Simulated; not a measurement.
Time and memory for Al2P3H3O9

```yaml
crystal:
  lattice:
    - [7.8762, 0.0, 0.0]
    - [-3.9381, 6.8209892853, 0.0]
    - [0.0, 0.0, 7.1237]
  atoms:
    - { symbol: Al, position: [0.3333333333, 0.6666666667, 0.0529] }
    - { symbol: Al, position: [0.6666666667, 0.3333333333, 0.5529] }
    - { symbol: Al, position: [0.6666666667, 0.3333333333, 0.9471] }
    - { symbol: Al, position: [0.3333333333, 0.6666666667, 0.4471] }
    - { symbol: H, position: [0.004, 0.786, 0.25] }
    - { symbol: H, position: [0.218, 0.004, 0.75] }
    - { symbol: H, position: [0.214, 0.218, 0.25] }
    - { symbol: H, position: [0.996, 0.214, 0.75] }
    - { symbol: H, position: [0.782, 0.996, 0.25] }
    - { symbol: H, position: [0.786, 0.782, 0.75] }
    - { symbol: P, position: [0.95115, 0.64019, 0.25] }
    - { symbol: P, position: [0.31096, 0.95115, 0.75] }
    - { symbol: P, position: [0.35981, 0.31096, 0.25] }
    - { symbol: P, position: [0.04885, 0.35981, 0.75] }
    - { symbol: P, position: [0.68904, 0.04885, 0.25] }
    - { symbol: P, position: [0.64019, 0.68904, 0.75] }
    - { symbol: O, position: [0.1343, 0.6183, 0.25] }
    - { symbol: O, position: [0.516, 0.1343, 0.75] }
    - { symbol: O, position: [0.3817, 0.516, 0.25] }
    - { symbol: O, position: [0.8657, 0.3817, 0.75] }
    - { symbol: O, position: [0.484, 0.8657, 0.25] }
    - { symbol: O, position: [0.6183, 0.484, 0.75] }
    - { symbol: O, position: [0.8348, 0.5583, 0.0713] }
    - { symbol: O, position: [0.2765, 0.8348, 0.5713] }
    - { symbol: O, position: [0.4417, 0.2765, 0.0713] }
    - { symbol: O, position: [0.1652, 0.4417, 0.5713] }
    - { symbol: O, position: [0.7235, 0.1652, 0.0713] }
    - { symbol: O, position: [0.5583, 0.7235, 0.5713] }
    - { symbol: O, position: [0.1652, 0.4417, 0.9287] }
    - { symbol: O, position: [0.7235, 0.1652, 0.4287] }
    - { symbol: O, position: [0.5583, 0.7235, 0.9287] }
    - { symbol: O, position: [0.8348, 0.5583, 0.4287] }
    - { symbol: O, position: [0.2765, 0.8348, 0.9287] }
    - { symbol: O, position: [0.4417, 0.2765, 0.4287] }
kpoints:
  mp_grid: { grid: [3, 3, 3] }
scf:
  occupations: { method: fermi_dirac, width: 0.02 }
hamiltonian:
  xc: pbe
  pseudopotentials: { kind: paw }
output:
  forces: true
  stress: true
  populations: true
  efg:
    quadrupole_moments_barn: { Al: 0.1466, H: 0.00285783, O: -0.02558 }
    contact_densities: true
  write_density: true
  write_potential: true
  elf: true
  volumetric_format: npy
relax:
  f_tol: 0.02
  max_steps: 60
```

```sh
dft run input.yaml --threads 1 --pin off --max-ram 2560MiB --backend cpu --events-out ev --progress --plain --runs-dir out
```

It runs on 1 thread of Intel Xeon 6975P-C (Granite Rapids) (x86_64; 48 cores open to the job, memory cap 2.5 GiB, no GPU), a shared host with a load of 0.5 a core.

Q: How much time and memory should be set aside?

A: About 1.9 min of wall time (1.9 min of CPU time) and 0.79 GiB. The run holds 156 valence electrons in 112 bands, about 7409 plane waves a k-point and 6 irreducible k-points, and took 62 SCF iterations, over 10 ionic steps. Times on a shared host vary by tens of per cent.
